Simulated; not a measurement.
InHg: frozen-core PAW against all-electron methods

```yaml
crystal:
  lattice:
    - [1.78600, 1.03115, 4.38933]
    - [-1.78600, 1.03115, 4.38933]
    - [0.00000, -2.06230, 4.38933]
  atoms:
    - { symbol: In, position: [0.50000, 0.50000, 0.50000] }
    - { symbol: Hg, position: [0.00000, 0.00000, 0.00000] }
```

Atoms are numbered in the order listed.

The cell is COD entry 2106113, as deposited and not checked against the literature; nothing was relaxed.

No spin–orbit coupling, which matters for the heavy atoms here.

Levels of theory: DFT, PBE, PAW with the program's default frozen-core files, scalar-relativistic; DFT, PBE, all-electron PAW with datasets made for the crystal, scalar-relativistic; DFT, PBE, all-electron LAPW, scalar-relativistic.

For PAW: a Γ-centred 11×11×11 k mesh, Fermi–Dirac smearing of 0.05 eV, cutoff 420 eV, no spin polarisation. The crystal-made all-electron datasets (AE datasets) take a cutoff of 260 eV at this cell. LAPW targets a basis error of 1 meV/atom. The runs share mesh, smearing and spin set-up. Plane-wave (PAW) pressures include the program's estimate of the Pulay term.

Stress and pressure are positive in compression.

Spin–orbit coupling is left out, which moves gradients at and beside heavy atoms by some per cent and at worst by a factor of two.

In a metal, gradients converge slowly with the k mesh: the values move by tens of per cent from one mesh to another, at times in sign, so only the comparison on one mesh counts.

Levels count from the Fermi level.

```tsv
quantity	PAW	AE datasets	LAPW
pressure (GPa)	4.59	4.59	4.59
stress xx (GPa)	4.38	4.38	4.38
stress zz (GPa)	5.00	5.00	5.01
highest filled level at L (eV)	-4.350	-4.350	-4.350
lowest empty level at L (eV)	1.930	1.930	1.930
highest filled level at S2 (eV)	-1.766	-1.765	-1.765
lowest empty level at S2 (eV)	0.505	0.505	0.505
highest filled level at H0 (eV)	-1.126	-1.126	-1.126
lowest empty level at H0 (eV)	3.812	3.812	3.812
field gradient Vzz at In1 (10²¹ V/m²)	-6.20	-6.24	–
field gradient Vzz at Hg2 (10²¹ V/m²)	-16.47	-16.30	–
```

PAW's pressure differs from the LAPW value by about 0.01 GPa or less. Datasets made for the crystal and LAPW share parts of one code, so their agreement isn't an independent check.

Cost: 3 timed runs behind this (inputs of 2 atoms) needed 22 to 68 s of wall time each, on one thread of Arm Neoverse V1. Launch command: `dft run input.yaml --threads 1 --pin off --max-ram 2048MiB --backend cpu --events-out ev --progress --plain --runs-dir out`. The hosts were shared, and the program was a development build.
